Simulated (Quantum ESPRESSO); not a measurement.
## SnPt under changes of volume

One of the cells (19.814 Å³/atom); the others are scaled copies at fixed shape and fractional positions:

```
Pt Sn
1.0
     4.10140    0.00000    0.00000
    -2.05070    3.55192    0.00000
     0.00000    0.00000    5.44050
Pt Sn
2 2
Direct
  0.00000 0.00000 0.50000
  0.00000 0.00000 0.00000
  0.66667 0.33333 0.75000
  0.33333 0.66667 0.25000
```

| Item | Value |
| --- | --- |
| Program | Quantum ESPRESSO 7.5 |
| Functional | r2SCAN |
| Potentials or basis | SG15 PBE 1.2 |
| Cutoff | 952 eV |
| Density cutoff | 3810 eV |
| k mesh | 4 × 4 × 3 |
| Occupations | fermi-dirac, width 0.05 eV |
| Spin | no spin polarisation |

```csv
volume (Å³/atom),energy over the lowest point (meV/atom),pressure (GPa)
18.625,?,?
19.022,32.60,9.8
19.418,13.01,5.9
19.814,2.51,2.5
20.210,0.00,-0.5
20.607,4.43,-3.1
21.003,14.88,-5.4
```

What does the run at 18.625 Å³/atom give?

Energy over the lowest point 62.49 meV/atom; pressure 14.3 GPa.

Worked out: A Birch-Murnaghan fit of order 3 (a polynomial in V^(-2/3)) to the other rows has its minimum at 20.15 Å³/atom with B0 = V·E''(V) = 146 GPa and B' = 6.0 at fixed shape and positions, which overstates the stiffness. It gives 62.75 meV/atom at 18.625 Å³/atom, against the run's 62.49, and -dE/dV = 14.5 GPa, against 14.3.

Energies are extrapolated to zero smearing.

Caveats: all runs use coarse meshes; the potentials were made for another functional, which shifts forces and pressure.

Timing: 7 timed runs behind this (r2SCAN single point; inputs of 4 atoms) needed 4.3 to 5 min of wall time each (median 4.5 min), on 2 MPI ranks of Intel Xeon Platinum 8259CL (Skylake/Cascade Lake). Launch command: `OMP_NUM_THREADS=1 mpirun -n 2 pw.x -nk 2 -in pw.in > pw.out`. The hosts were shared with other jobs, which can slow a run.
